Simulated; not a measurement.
How much do the gradients of K3VS4 depend on the method?

Cell: a Materials Project structure (computed, not necessarily an observed phase), its atoms then relaxed with PBE in this cell.

Space group Pnma (No. 62); a = 9.1511, b = 10.5830, c = 9.2085 Å.

```
site  Wyckoff  site symmetry       x       y       z
  K1       8d              1  0.0531  0.9550  0.2077
  K2       4c            .m.  0.1381  0.2500  0.4167
   V       4c            .m.  0.7833  0.7500  0.0144
 S17       8d              1  0.3317  0.0819  0.0510
 S18       4c            .m.  0.1975  0.2500  0.7520
 S22       4c            .m.  0.9997  0.2500  0.0798
```

One atom of each set is listed.

First run. All values are calculated (DFT, PBE, plane waves and PAW, scalar-relativistic, 420 eV cutoff, Γ-centred 3×3×3 k-points, Fermi–Dirac smearing 0.02 eV), not measured.

```csv
site,V_zz (10²¹ V/m²),η
K1,1.23,0.67
K2,1.58,0.62
V,-0.66,0.72
S17,0.83,0.13
S18,1.67,0.44
S22,0.80,0.66
```

Second run. The same atoms and settings, except that the functional is r2SCAN and the cutoff is 500 eV.

Question: Given the first result, estimate the second.

Answer: 

| site | V_zz | η | change of V_zz |
| --- | --- | --- | --- |
| K1 | 1.34 | 0.63 | +0.11 |
| K2 | 1.70 | 0.65 | +0.12 |
| V | -0.64 | 0.70 | +0.02 |
| S17 | 1.37 | 0.13 | +0.54 |
| S18 | 2.27 | 0.34 | +0.60 |
| S22 | 1.41 | 0.28 | +0.61 |

The largest change of V_zz is on S22, from 0.80 to 1.41. In per cent, |V_zz| changes by +7 to +9 on K, -3 on V, +36 to +76 on S (all sites that start above 0.5). Where |V_zz| stays above 0.1, η moves most on S22, from 0.66 to 0.28.

Cost: of two timed runs behind this (inputs of 32 atoms), the shorter took 75 s of wall time and the longer 77 s, on 4 threads of Arm Neoverse V2. Launch command: `dft run input.yaml --threads 4 --pin off --max-ram 10240MiB --backend cpu --events-out ev --progress --plain --runs-dir out`. The hosts were shared, so the times are rough. The program was a development build.
